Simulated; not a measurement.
ScCuO₂: reading a single point

```
Cu Sc O
1.0
     3.19238    0.00000    0.00000
    -1.59619    2.76469    0.00000
     0.00000    0.00000   22.64833
Cu Sc O
4 4 8
Direct
  0.33330 0.66670 0.12500
  0.33330 0.66670 0.62500
  0.66660 0.33330 0.37500
  0.66660 0.33330 0.87500
  0.00000 0.00000 0.00000
  0.00000 0.00000 0.50000
  0.00000 0.00000 0.25000
  0.00000 0.00000 0.75000
  0.33330 0.66670 0.04471
  0.33330 0.66670 0.54470
  0.66660 0.33330 0.29470
  0.66660 0.33330 0.79470
  0.33330 0.66670 0.20530
  0.33330 0.66670 0.70530
  0.66670 0.33340 0.45530
  0.66670 0.33340 0.95530
```

Method: PBE, with U_eff = 6.09 eV on Cu d (all-electron-ortho-atomic projectors), collinear spin; PAW, plane waves to 420 eV, 8×8×1 Γ-centred mesh, fermi-dirac occupations (width 0.1 eV), atoms fixed.

The state carries no moments; the state need not be the lowest.

Q: What does the stress say?

A: The pressure is 7.9 GPa (compression positive), so with the atoms held at these fractions the cell would first expand. The principal stresses 5.3, 5.3, 12.9 GPa differ, so its shape would change too.

Q: What is the band gap?

A: The gap is 3.35 eV, indirect or between spins (the least direct gap found is 3.38 eV).

Q: Which orbitals make up the band edges?

A: Within 0.7 eV of the edges, the states project mainly on O p (46 %) and Cu d (42 %) below the gap and on Sc d (48 %) and Cu s (18 %) above it.

Q: Describe some of the short contacts.

A: Cu–O at 1.82 Å: least valence density 0.88 e/Å³ and ELF 0.23 there. Sc–O at 2.10 Å: least valence density 0.50 e/Å³ and ELF 0.16 there. These are pseudo-fields; inside the PAW spheres they differ from the all-electron ones.

Origin: a database entry at a rescaled volume. Caveats: the input typed no starting moments.

The run behind this (16 atoms in its input) needed 77 s of wall time on 2 threads (processor not recorded). The program was a development build.
